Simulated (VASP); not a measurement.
Cu3N:

```
Cu N
1.0
     3.80700    0.00000    0.00000
     0.00000    3.80700    0.00000
     0.00000    0.00000    3.80700
Cu N
3 1
Direct
  0.50000 0.00000 0.00000
  0.00000 0.50000 0.00000
  0.00000 0.00000 0.50000
  0.00000 0.00000 0.00000
```

| Property | Result |
| --- | --- |
| Program | VASP 6.6.1 |
| Task | relaxation of cell and atoms |
| Functional | LDA |
| Potentials or basis | VASP PAW LDA potentials, release 64 (Cu, N) |
| Cutoff | 600 eV |
| k mesh | 10 × 10 × 10 |
| Occupations | methfessel-paxton, width 0.1 eV |
| Spin | no spin polarisation |

At the start: pressure -7.9 GPa; volume 13.79 Å³/atom.

Problem. How do energy, volume and symmetry change on relaxing?

Solution. Over 3 steps the energy falls by 22.1 meV/atom and the volume is 12.95 Å³/atom (-6.1 %); space group Pm-3m (No. 221, to 0.05 Å).

The path:
```tsv
step	energy change (eV)	largest force (eV/Å)	pressure (GPa)	volume (Å³)
1	0.0000	0.0000	-7.91	55.18
2	-0.0545	0.0000	5.80	49.91
3	-0.0885	0.0000	0.02	51.82
```

Final structure:
```xyz
4
Lattice="3.7282 0.0000 0.0000 0.0000 3.7282 0.0000 0.0000 0.0000 3.7282" Properties=species:S:1:pos:R:3 pbc="T T T"
Cu    1.8641    0.0000    0.0000
Cu    0.0000    1.8641    0.0000
Cu    0.0000    0.0000    1.8641
N     0.0000    0.0000    0.0000
```

Caveat: the run has no spin polarisation.

The LDA cell relaxation behind this (4 atoms in its input) needed 70 s (wall time) on 2 MPI ranks of Intel Xeon Platinum 8488C (Sapphire Rapids). The command was `mpirun -np 2 vasp_std > vasp.out`. The host was shared, so the time is rough.
